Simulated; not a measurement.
How far is PAW off for KBr?

```
K Br
1.0
     0.00000    3.29250    3.29250
     3.29250    0.00000    3.29250
     3.29250    3.29250    0.00000
K Br
1 1
Direct
  0.00000 0.00000 0.00000
  0.50000 0.50000 0.50000
```

Atom numbers follow the list: K1, Br2.

Conventional cell: a = 6.585 Å, b = 6.585 Å, c = 6.585 Å, α = 90.00°, β = 90.00°, γ = 90.00°. K (atom 1) has 6 Br at 3.29 Å as nearest neighbours. Around Br (atom 2) lie 6 K at 3.29 Å.

The cell is COD entry 1010046, as deposited and not checked against the literature; nothing was relaxed. It is an old determination, and later ones may differ.

Methods: DFT, r2SCAN, PAW with the program's default frozen-core files, scalar-relativistic; DFT, r2SCAN, all-electron LAPW, scalar-relativistic.

For PAW: a Γ-centred 7×7×7 k mesh, Fermi–Dirac smearing of 0.01 eV, cutoff 500 eV, no spin polarisation; the PAW files were made with PBE, and the program remakes their frozen cores for this functional. LAPW targets a basis error of 0.25 meV/atom. The runs share mesh, smearing and spin set-up. Plane-wave (PAW) pressures include the program's estimate of the Pulay term.

Stress and pressure are positive in compression.

Levels count from the top of the valence band.

```csv
quantity,PAW,LAPW
pressure (GPa),0.18,0.17
band gap (eV),5.097,5.098
highest filled level at Γ (eV),0.000,0.000
lowest empty level at Γ (eV),5.097,5.098
highest filled level at W (eV),-0.537,-0.536
lowest empty level at W (eV),7.941,7.944
```

Of two timed runs behind this (inputs of 2 atoms), the shorter needed 6.1 s of wall time and the longer 8 s, on one thread (processor not recorded). The program was a development build.
